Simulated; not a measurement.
ZnO: O vacancy

All numbers below come from DFT PBE, scalar-relativistic, plane waves, PAW. Run with 420 eV cutoff, 1×1×1 k-mesh, Gaussian smearing of 0.01 eV, collinear spin in charge +1 alone.

Host crystal, relaxed:

```xyz
4
Lattice="3.2794 0.0000 0.0000 -1.6397 2.8400 0.0000 0.0000 0.0000 5.2932" Properties=species:S:1:pos:R:3 pbc="T T T"
Zn    1.6397    0.9467    2.6498
Zn    0.0000    1.8934    0.0032
O     1.6397    0.9467    4.6565
O     0.0000    1.8934    2.0099
```

Supercell of 16 atoms, rows in host cell vectors: 0 0 1; 2 0 0; 0 2 0. Atoms relax at the host's cell, keeping the symmetry that the supercell leaves at the site. The cell is small, so energies carry finite-size errors of tenths of an eV. The zone centre alone is far too coarse a mesh for this cell, so the numbers show that error and aren't the defect's converged properties. The host's Kohn–Sham gap is 0.74 eV.

Defect: O vacancy, charge +2.

Command:

```bash
dft run input.yaml --threads 4 --pin off --max-ram 10240MiB --backend cpu --events-out ev --progress --plain --runs-dir out
```

The input:

```yaml
crystal:
  lattice:
    - [0.0, 0.0, 5.2932331742]
    - [6.5587815588, -1.0e-10, 0.0]
    - [-3.2793907794, 5.6800714478, 0.0]
  atoms:
    - { symbol: Zn, position: [0.5409333493, 0.3333333333, 0.1666666667] }
    - { symbol: Zn, position: [0.4984411749, 0.3300477741, 0.665023887] }
    - { symbol: Zn, position: [0.4984411749, 0.834976113, 0.1699522259] }
    - { symbol: Zn, position: [0.4984411749, 0.834976113, 0.665023887] }
    - { symbol: Zn, position: [-0.0045483734, 0.1736983003, 0.3263016997] }
    - { symbol: Zn, position: [-0.0045483734, 0.1736983003, 0.8473966006] }
    - { symbol: Zn, position: [-0.0045483734, 0.6526033994, 0.3263016997] }
    - { symbol: Zn, position: [-0.001981044, 0.6666666667, 0.8333333333] }
    - { symbol: O, position: [0.8780524161, 0.3302135168, 0.6651067584] }
    - { symbol: O, position: [0.8780524161, 0.8348932416, 0.1697864832] }
    - { symbol: O, position: [0.8780524161, 0.8348932416, 0.6651067584] }
    - { symbol: O, position: [0.3771748587, 0.1730131647, 0.3269868353] }
    - { symbol: O, position: [0.3771748587, 0.1730131647, 0.8460263294] }
    - { symbol: O, position: [0.3771748587, 0.6539736706, 0.3269868353] }
    - { symbol: O, position: [0.3764618776, 0.6666666667, 0.8333333333] }
  host:
    lattice:
      - [3.2793907794, 0.0, 0.0]
      - [-1.6396953897, 2.8400357239, 0.0]
      - [0.0, 0.0, 5.2932331742]
    atoms:
      - { symbol: Zn, position: [0.6666666667, 0.3333333333, 0.5006044116] }
      - { symbol: Zn, position: [0.3333333333, 0.6666666667, 0.0006044116] }
      - { symbol: O, position: [0.6666666667, 0.3333333333, 0.8797055884] }
      - { symbol: O, position: [0.3333333333, 0.6666666667, 0.3797055884] }
total_charge: 2
basis:
  ecutwfc: 420
  xc_grid: 2
kpoints:
  mp_grid: { grid: [1, 1, 1], shift: [0.0, 0.0, 0.0] }
hamiltonian:
  xc: pbe
scf:
  occupations: { method: gaussian, width: 0.01 }
output:
  forces: true
  stress: false
  eigenvalues: true
  charged_corrections:
    defect_position: [0.87970559, 0.33333333, 0.16666667]
    epsilon: [[10.5528, 0.0, 0.0], [0.0, 10.5528, 0.0], [0.0, 0.0, 11.5878]]
relax:
  adjacent_minimum: "off"
  f_tol: 0.025
  max_steps: 45
```

From the output:

```
Warning: RAYON_NUM_THREADS=4 ignored (pool sized by the plan → 4); use --threads N
Crystal: 15 atoms, lattice volume = 197.196 Å³
Basis set: ecut = 420 eV, 3809 PW (Γ), exchange–correlation on 72×90×90 points (8 copies of the dense FFT grid, shifted against one another)
Bands: 83, of which v1, the nominal top of the filled ones, is band 68 counted from 1 (67 counted from 0)
Symmetry: 6 space group operations
Space group: P3m1 (ITA 156), of the structure as read, at distance tolerance 5.8e-5 Å
k-points: 1
relax step   1: F+E_penalty+E_count = -30538.82240183 eV  Δ(F+E_penalty+E_count) = +0.000e0 eV  max|allowed force component| = 1.367e-1 eV/Å  Δτ_max = 0.0000 Å
relax step   2: F+E_penalty+E_count = -30538.82569145 eV  Δ(F+E_penalty+E_count) = -3.290e-3 eV  max|allowed force component| = 6.608e-2 eV/Å  Δτ_max = 0.0059 Å
relax step   3: F+E_penalty+E_count = -30538.82762740 eV  Δ(F+E_penalty+E_count) = -1.936e-3 eV  max|allowed force component| = 2.175e-2 eV/Å  Δτ_max = 0.0089 Å
SCF converged after 23 iterations
Free energy (F): -30538.827627 eV
E sigma→0 (E₀):  -30538.821986 eV
Fermi energy:    5.708547 eV
```

The relaxation gained 0.01 eV in 3 steps. The run took 4 s on 4 threads of AMD EPYC 9B14 (Zen 4), with other jobs on the host, peak memory 0.44 GiB.